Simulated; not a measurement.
**CaP: ⁴³Ca NMR of the central transition**

Cell: a computed structure from the Materials Project (it need not be an observed phase), atoms as given.

```
Ca P
1.0
     7.65361    0.00000    0.00000
    -3.82681    6.62822    0.00000
     0.00000    0.00000    5.72148
Ca P
6 6
Cartesian
  -2.4591 4.2593 2.8607
  1.3677 2.3689 2.8607
  4.9182 0.0000 2.8607
  -1.1795 2.0430 0.0000
  2.6473 4.5853 0.0000
  2.3590 0.0000 0.0000
  3.8268 2.2094 1.1469
  3.8268 2.2094 4.5746
  0.0000 4.4188 4.5746
  0.0000 4.4188 1.1469
  0.0000 0.0000 3.9782
  0.0000 0.0000 1.7433
```

Atom numbers follow the list; atoms alike are taken as one site, whose name carries the number of the first.

Level of theory: DFT, r2SCAN, plane waves and PAW, scalar-relativistic, 500 eV cutoff, Γ-centred 5×5×6 k-points, Fermi–Dirac smearing 0.05 eV.

⁴³Ca has I = 7/2 and Q = -40.80 mb (Pyykkö 2018); at 7.05 T its Larmor frequency is ν₀ = 20.2 MHz. Only the quadrupole interaction is simulated: positions count from each site's isotropic chemical shift, and J coupling is left out, as are shift anisotropy and dipolar coupling, which fast spinning averages.

(1) Give C_Q, η, the quadrupolar product P_Q = |C_Q|(1 + η²/3)^½, the second-order isotropic shift and the breadth of the pattern (fast magic-angle spinning) for each Ca site.

Results:

(1) 

```json
{"site": "Ca1", "first shell": "6 P at 2.95–3.00 Å", "C_Q (MHz)": "1.11", "η": "0.37", "P_Q (MHz)": "1.14", "δ_QIS (ppm)": "-8.08", "breadth (kHz)": "0.378"}
{"site": "Ca4", "first shell": "6 P at 2.89–2.93 Å", "C_Q (MHz)": "0.983", "η": "0.17", "P_Q (MHz)": "0.988", "δ_QIS (ppm)": "-6.08", "breadth (kHz)": "0.276"}
```

δ_QIS = −(ν_Q²/30ν₀²)[I(I+1) − 3/4](1 + η²/3) × 10⁶ ppm with ν_Q = 3|C_Q|/[2I(2I−1)]; it falls as 1/B₀² in ppm, and the breadth as 1/B₀ in kHz.

With a gap of 0.6 eV on this mesh, small gradients can still move by 0.1 × 10²¹ V/m² or more as the k-mesh gets denser.

Hardware: 1 thread of Intel Xeon 6975P-C (Granite Rapids) (x86_64; 24 cores open to the job, memory cap 2.5 GiB, no GPU), a shared host with a load of 0.6 a core. Wall time 40 s, CPU time 40 s, peak memory 1.2 GiB.
